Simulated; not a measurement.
Computed with DFT PBE, scalar-relativistic, plane waves, PAW. Settings: cutoff 420 eV, Γ-centred meshes spaced at most about 0.3 Å⁻¹, and about 0.25 Å⁻¹ or finer for metals (2π included), Gaussian smearing. No spin polarisation.

These are static total energies at zero pressure.

**Question.** Which of these relaxed structures of Li3As is the lowest in energy?
A.

```cif
data_structure
_symmetry_space_group_name_H-M 'C2/m'
_symmetry_Int_Tables_number 12
_cell_length_a 5.1381
_cell_length_b 3.1630
_cell_length_c 9.6047
_cell_angle_alpha 90.000
_cell_angle_beta 105.349
_cell_angle_gamma 90.000
_cell_volume 150.53
loop_
_atom_site_label
_atom_site_type_symbol
_atom_site_symmetry_multiplicity
_atom_site_Wyckoff_symbol
_atom_site_fract_x
_atom_site_fract_y
_atom_site_fract_z
_atom_site_occupancy
Li1 Li 4 i 0.73870 0.50000 0.78717 1
Li2 Li 2 d 0.50000 0.00000 0.50000 1
As1 As 2 a 0.00000 0.00000 0.00000 1
```

B.

```cif
data_structure
_symmetry_space_group_name_H-M 'P6_3/mmc'
_symmetry_Int_Tables_number 194
_cell_length_a 4.3643
_cell_length_b 4.3643
_cell_length_c 7.7919
_cell_angle_alpha 90.000
_cell_angle_beta 90.000
_cell_angle_gamma 120.000
_cell_volume 128.53
loop_
_atom_site_label
_atom_site_type_symbol
_atom_site_symmetry_multiplicity
_atom_site_Wyckoff_symbol
_atom_site_fract_x
_atom_site_fract_y
_atom_site_fract_z
_atom_site_occupancy
Li1 Li 2 b 0.00000 0.00000 0.25000 1
Li2 Li 4 f 0.33333 0.66667 0.58463 1
As1 As 2 c 0.33333 0.66667 0.25000 1
```

**Answer.** B. The other, A, lies 0.51 eV/atom higher. Forms: B Na3As type, P6_3/mmc; A C2/m. Counting Li atoms around As (those within 1.25 times the shortest such distance or 1.15 times the sum of covalent radii, 1.27 where that leaves under three): B has As 11; A has As 6. Origin: A, invented; B, reached from a cell as deposited in COD, among other starts.

Cells relaxed within their symmetry can be saddle points. Some candidate types were left out of the draw beforehand, so a known form may be missing.
